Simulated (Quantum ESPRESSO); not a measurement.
Here is a Quantum ESPRESSO 7.5 calculation.

Contents of pw.in:

```
&CONTROL
  calculation = 'vc-relax'
  prefix = 'pwscf'
  outdir = './tmp'
  pseudo_dir = './pseudo'
  tprnfor = .true.
  tstress = .true.
  disk_io = 'low'
  nstep = 40
  forc_conv_thr = 0.0004
  etot_conv_thr = 1d-05
/
&SYSTEM
  ibrav = 0
  nat = 2
  ntyp = 2
  ecutwfc = 52
  ecutrho = 414
  nbnd = 21
  occupations = 'smearing'
  smearing = 'fd'
  degauss = 0.00367493
/
&ELECTRONS
  conv_thr = 4d-10
  electron_maxstep = 120
  mixing_beta = 0.5
/
&IONS
  ion_dynamics = 'bfgs'
/
&CELL
  cell_dynamics = 'bfgs'
  press = 0
  press_conv_thr = 0.3
/
ATOMIC_SPECIES
Rh   102.9055 rh_pbesol_v1.4.uspp.F.UPF
Ti    47.8670 ti_pbesol_v1.4.uspp.F.UPF
CELL_PARAMETERS angstrom
   2.9880000000    0.0000000000    0.0000000000
   0.0000000000    2.9880000000    0.0000000000
   0.0000000000    0.0000000000    3.3500000000
ATOMIC_POSITIONS crystal
Rh     0.0000000000    0.0000000000    0.0000000000
Ti     0.5000000000    0.5000000000    0.5000000000
K_POINTS automatic
9 9 8 0 0 0
```

Potentials or basis: GBRV 1.5 PBEsol.

Run with:

```sh
$ OMP_NUM_THREADS=1 mpirun -n 2 pw.x -nk 2 -in pw.in > pw.out
```

Estimate the relaxed cell.

a = 2.922 Å, b = 2.922 Å, c = 3.383 Å, α = 90.00°, β = 90.00°, γ = 90.00°.

Estimate the space group after relaxing (to 0.05 Å).

P4/mmm (No. 123).

What does it give for the relaxed volume?

14.44 Å³/atom.

Predict the band gap on the k mesh.

none (metal or under the smearing width).

Final structure:
```yaml
crystal:
  lattice:
    - [2.92239, 0.00000, 0.00000]
    - [0.00000, 2.92239, 0.00000]
    - [0.00000, 0.00000, 3.38274]
  atoms:
    - { symbol: Rh, position: [0.00000, 0.00000, 0.00000] }
    - { symbol: Ti, position: [0.50000, 0.50000, 0.50000] }
```

Cost: the PBEsol cell relaxation behind this (2 atoms in its input) took 8.2 min (wall time) on 2 MPI ranks of Intel Xeon at 2.5 GHz (Skylake/Cascade Lake). The host was shared with other jobs.
